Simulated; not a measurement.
NiO2:

```
Ni O
1.0
     2.43770   -1.40705    0.00000
     2.43770    1.40705    0.00000
    -1.60732    0.00000    4.52531
Ni O
1 2
Direct
  0.00000 0.00000 0.00000
  0.26200 0.26200 0.76900
  0.73800 0.73800 0.23100
```

* Program: an electronic-structure code
* Task: single point
* Functional: PBE
* Potentials or basis: built-in PAW
* Cutoff: 420 eV (not typed: the program's choice for these potentials)
* k mesh: 11 × 11 × 6
* Occupations: fermi-dirac, width 0.05 eV
* Spin: collinear spin, ferromagnetic start
* Starting moments: [1.0, 0.0, 0.0] μB

On this cell: pressure -10.0 GPa; largest force 1.766 eV/Å; net moment 0.00 μB per cell; band gap on the k mesh 0.75 eV, indirect (least direct gap 0.89 eV).

The same run follows on a disturbed copy (atoms moved at random, drawn with an rms of 0.05 Å):

```xyz
3
Lattice="2.4377 -1.4070 0.0000 2.4377 1.4070 0.0000 -1.6073 0.0000 4.5253" Properties=species:S:1:pos:R:3 pbc="T T T"
Ni    0.0236   -0.0304    0.0303
O     0.0590    0.0141    3.4860
O     3.2365   -0.0007    1.1211
```

Q: What does the disturbed cell give?

A: The energy moves by +52.1 meV/atom; pressure -13.1 GPa; largest force 2.389 eV/Å; net moment 0.00 μB per cell; band gap on the k mesh 0.67 eV, indirect (least direct gap 0.79 eV).

Forces in eV/Å, atoms in the order of the input:
```
Ni  -0.139  0.642  0.245
O   -0.158 -0.390  2.112
O    0.296 -0.252 -2.357
```

Stress tensor (GPa, compression positive):
```
-10.22   0.19   2.46
  0.19  -8.88   0.71
  2.46   0.71 -20.10
```

Caveats: odd divisions of the mesh miss points on the zone boundary, where band edges often lie, so the gap on the mesh can be too wide; the starting moments weren't kept; forces of over 1 eV/Å show positions far from the minimum, so gaps and moduli don't describe the material at rest (some runs).

A k mesh can miss the band edges.

Time and hardware: of two timed runs behind this (PBE single point; inputs of 3 atoms), the shorter took 14 s of wall time and the longer 45 s, on 2 threads of Intel Xeon at 2.7 GHz. Launch command: `dft run input.yaml --threads 2 --pin off --max-ram 5120MiB --backend cpu --events-out ev --progress --plain --runs-dir out`. The hosts were shared, and the program was a development build.
